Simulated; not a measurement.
Input, command and steps of a relaxation.

```yaml
crystal:
  lattice:
    - [6.2229824692, 0.0, 0.0]
    - [0.0, 2.8084901129, 2.7692986765]
    - [0.0, -2.8084901129, 2.7692986765]
  atoms:
    - { symbol: Li, position: [0.5, 0.5016756143, 0.5016756143] }
    - { symbol: Li, position: [0.0, 0.5016756143, 0.5016756143] }
    - { symbol: H, position: [0.25, 0.1257888363, 0.990897905] }
    - { symbol: H, position: [0.75, 0.990897905, 0.1257888363] }
    - { symbol: S, position: [0.75, 0.9998294819, 0.474132548] }
    - { symbol: S, position: [0.25, 0.474132548, 0.9998294819] }
basis:
  ecutwfc: 420
kpoints:
  mp_grid: { grid: [4, 6, 6] }
hamiltonian:
  xc: pbesol
scf:
  occupations: { method: gaussian, width: 0.02 }
output:
  forces: true
  stress: true
  eigenvalues: true
  write_density: true
  write_potential: true
  elf: true
  volumetric_format: npy
relax:
  adjacent_minimum: "off"
  f_tol: 0.01
  max_steps: 30
  cell: { stress_tol: 0.1, fix: [volume] }
```

```bash
dft run input.yaml --threads 1 --pin off --max-ram 2560MiB --backend cpu --events-out ev --progress --plain --runs-dir out
```

The calculation used an electronic-structure code, DFT PBEsol, scalar-relativistic, plane waves, PAW.

The volume is held at 1.06 times that of the relaxed cell.

Of 4 frames 3 are shown, positions in Å and forces in eV/Å; the SCF threshold varies from step to step. Steps run on the plane waves of an earlier cell, with a Pulay correction in the pressure. The basis is chosen afresh for the last frame, the zero of the energies, and at times for earlier ones too; energy and pressure can step there, also at an unchanged geometry. Where two frames share a geometry here, they differ by under 2 meV/atom and 0.3 GPa.

```xyz
6
Lattice="6.2230 0.0000 0.0000 0.0000 2.8085 2.7693 0.0000 -2.8085 2.7693" Properties=species:S:1:pos:R:3:forces:R:3 pbc="T T T" step=1 free_energy_over_end_meV_per_atom=0.66 pressure_GPa=-1.64
Li    3.1115    0.0000    2.7786    0.0000    0.0000   -0.0057
Li    0.0000    0.0000    2.7786    0.0000    0.0000   -0.0057
H     1.5557   -2.4297    3.0924    0.0000    0.2012    0.2114
H     4.6672    2.4297    3.0924    0.0000   -0.2012    0.2114
S     4.6672    1.4764    4.0818    0.0000    0.1907   -0.2057
S     1.5557   -1.4764    4.0818    0.0000   -0.1907   -0.2057
6
Lattice="6.2226 0.0000 0.0000 0.0000 2.8072 2.7708 0.0000 -2.8072 2.7708" Properties=species:S:1:pos:R:3:forces:R:3 pbc="T T T" step=2 free_energy_over_end_meV_per_atom=0.12 pressure_GPa=-1.37
Li    3.1113    0.0000    2.7724    0.0000    0.0000    0.0024
Li    0.0000    0.0000    2.7724    0.0000    0.0000    0.0024
H     1.5556   -2.4181    3.1020    0.0000    0.0831    0.0878
H     4.6669    2.4181    3.1020    0.0000   -0.0831    0.0878
S     4.6669    1.4679    4.0838    0.0000    0.0877   -0.0903
S     1.5556   -1.4679    4.0838    0.0000   -0.0877   -0.0903
6
Lattice="6.2195 0.0000 0.0000 0.0000 2.8054 2.7739 0.0000 -2.8054 2.7739" Properties=species:S:1:pos:R:3:forces:R:3 pbc="T T T" step=4 free_energy_over_end_meV_per_atom=0.00 pressure_GPa=-1.18
Li    3.1098    0.0000    2.7756    0.0000    0.0000    0.0008
Li    0.0000    0.0000    2.7756    0.0000    0.0000    0.0008
H     1.5549   -2.4193    3.1090    0.0000   -0.0055   -0.0034
H     4.6646    2.4193    3.1090    0.0000    0.0055   -0.0034
S     4.6646    1.4712    4.0849    0.0000   -0.0069    0.0026
S     1.5549   -1.4712    4.0849    0.0000    0.0069    0.0026
```

Time: 12 s on 1 thread of Intel(R) Xeon(R) 6975P-C (Granite Rapids), with other jobs on the host, peak memory 0.41 GiB.